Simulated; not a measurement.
**Exchange couplings of EuMg (Pm-3m)**

```
Eu Mg
1.0
     4.04133    0.00000    0.00000
     0.00000    4.04133    0.00000
     0.00000    0.00000    8.08267
Eu Mg
2 2
Direct
  0.50000 0.50000 0.25000
  0.50000 0.50000 0.75000
  0.00000 0.00000 0.00000
  0.00000 0.00000 0.50000
```

Geometry: a structure from the Materials Project, repeated to hold the magnetic orders; nothing is relaxed.

Settings: PBE, 7×7×4 k mesh, Fermi–Dirac smearing of 0.025 eV. PAW means the program on its default frozen-core files. Site moments are integrated in spheres about the atoms. Start moments (μB): Eu1 6.9, Eu2 -6.9.

Site moments (μB): Eu1 6.90, Eu2 -6.90, Mg3 0.00, Mg4 0.00. Cell moment 0.00 μB.

Couplings come from the force theorem (directions of the magnetic atoms constrained, all else relaxed) on a 7×7×4 mesh, with E = −Σ J e_i·e_j over ordered pairs of unit vectors, so positive J favours parallel moments.

```
                   pair  count  J PAW (meV)
Eu1–Eu at 4.04 Å, set 1      4        -0.99
Eu1–Eu at 4.04 Å, set 2      2        -1.34
Eu1–Eu at 5.72 Å, set 1      4        -1.02
Eu1–Eu at 5.72 Å, set 2      8        -0.86
       Eu1–Eu at 7.00 Å      8        +1.20
Eu1–Eu at 8.08 Å, set 1      4        +0.67
Eu1–Eu at 8.08 Å, set 2      2        +0.77
Eu1–Eu at 9.04 Å, set 1      8        -0.03
Eu1–Eu at 9.04 Å, set 2      8        +0.14
Eu1–Eu at 9.04 Å, set 3      8        -0.04
```

Pairs at one distance with different couplings are listed as sets.

The program reports that this state isn't the lowest of its own couplings. The gain of the softest rotation is smaller than what its band sum leaves out of a whole turn, though, so more bands could change its sign.

The couplings come from one mesh, and their convergence in k wasn't tested.

Without U a semilocal functional puts the f levels too near the Fermi level, which can change moments and the order of magnetic states; site and cell moments are spin moments. The runs typed with the search for lower states off end where their start leads. Spin–orbit coupling is left out although heavy atoms are present. With open f shells a run can end in a state that isn't the lowest. These are results for the start and cell typed. The real compound can order otherwise, in a larger cell, or not at all, since semilocal functionals at zero temperature often overstate magnetism.

Run time: the run behind this (4 atoms in its input) took 2.5 min (wall time) on 2 threads of Arm Neoverse V2, with a peak memory of 1.7 GiB. The command was `dft run input.yaml --threads 2 --pin off --max-ram 6144MiB --backend cpu --events-out ev --progress --plain --runs-dir out`. The host was shared, so the time is rough. The program was a development build.
